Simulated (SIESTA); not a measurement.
Write an ASE script for SIESTA 5.4.2 that does the following.

- Task: relaxation of cell and atoms
- Functional: PBE
- Potentials or basis: PseudoDojo 0.4 standard with unnamed-code NC actinides (PBE files)
- Basis: DZP (energy shift 0.003 Ry; two zetas on semicore shells)
- Grid cutoff: 800 Ry
- Energy shift: 0.003 Ry
- k mesh: 8 × 8 × 8
- Occupations: fermi-dirac, width 0.05 eV
- Spin: no spin polarisation
- force tolerance: 0.02 eV/Å

Crystal: ThS.

```
Th S
1.0
     0.00000    2.84100    2.84100
     2.84100    0.00000    2.84100
     2.84100    2.84100    0.00000
Th S
1 1
Direct
  0.00000 0.00000 0.00000
  0.50000 0.50000 0.50000
```

One way to write it, as run:

run.py

```python
from ase import Atoms
from ase.calculators.siesta import Siesta
from ase.units import Ry, GPa
from ase.optimize import LBFGS
from ase.filters import FrechetCellFilter

atoms = Atoms(
    ['Th', 'S'],
    cell=[
        [0.0, 2.841, 2.841],
        [2.841, 0.0, 2.841],
        [2.841, 2.841, 0.0],
    ],
    scaled_positions=[
        [0.0, 0.0, 0.0],
        [0.5, 0.5, 0.5],
    ],
    pbc=True,
)

fdf = {
    'SCFMustConverge': False,
    'OccupationFunction': 'FD',
    'ElectronicTemperature': '0.05 eV',
    'MaxSCFIterations': '120',
    'SCF.Mixer.Method': 'Pulay',
    'SCF.Mixer.Weight': '0.25',
    'SCF.Mixer.History': '8',
    'SCF.DM.Tolerance': '5.0e-05',
    'SCF.H.Tolerance': '1.0e-03 eV',
    'WriteForces': 'true',
    'Charge.Mulliken': 'end',
    'PAO.Basis': ['Th.1 6 0.280', 'n=6 0 2', '  4.040 0.000', 'n=7 0 2', '  9.429 0.000', 'n=6 1 2', '  5.007 0.000', 'n=7 1 1', '  9.429', 'n=5 2 2', '  2.777 0.000', 'n=6 2 2', '  9.500 0.000'],
}
calc = Siesta(
    label="ThS",
    command="siesta < PREFIX.fdf > PREFIX.out",
    pseudo_path="pseudos",
    pseudo_qualifier="",
    xc=('GGA', 'PBE'),
    basis_set="DZP",
    mesh_cutoff=800 * Ry,
    energy_shift=0.003 * Ry,
    kpts=[8, 8, 8],
    spin="non-polarized",
    fdf_arguments=fdf,
)
atoms.calc = calc

opt = LBFGS(FrechetCellFilter(atoms), trajectory="relax.traj")
converged = opt.run(fmax=0.02, steps=40)
print("converged:", converged)
print("cell (A):", atoms.cell.cellpar().round(5))
print("scaled positions:")
print(atoms.get_scaled_positions().round(6))
print(f"energy = {atoms.get_potential_energy():.6f} eV")
free = atoms.get_potential_energy(force_consistent=True)
print(f"free energy = {free:.6f} eV")
print("forces (eV/A):")
print(atoms.get_forces(apply_constraint=False).round(6))
print("stress (GPa, Voigt order, tension positive):", (atoms.get_stress() / GPa).round(4))
```

Potentials or basis: PseudoDojo 0.4 standard with unnamed-code NC actinides (PBE files), DZP (energy shift 0.003 Ry; two zetas on semicore shells).

The run is started by

```sh
$ python run.py
```

It gave:

| Property | Result |
| --- | --- |
| Relaxed volume | 24.89 Å³/atom |
| Relaxed cell | a = 4.129 Å, b = 4.129 Å, c = 4.129 Å, α = 60.00°, β = 60.00°, γ = 60.00° |
| Space group after relaxing (to 0.05 Å) | Fm-3m (No. 225) |
| Energy gained by relaxing | 48.8 meV/atom |
| Ionic steps | 6 |
| Pressure after relaxing | 0.1 GPa |
| Band gap on the k mesh | none (metal or under the smearing width) |

Caveat: short orbitals over semicore shells can move pressures by several GPa; the valence orbitals were made in a potential fitted to the semicore shell under them, which widens gaps by tenths of an eV or more; spin-orbit coupling is left out, which moves the levels of the heavy elements; the basis of atomic orbitals isn't converged, which shifts pressures, moduli and gaps.

It took 7.6 min on 1 thread of Arm Neoverse V1, on a shared host, peak memory 0.39 GiB.
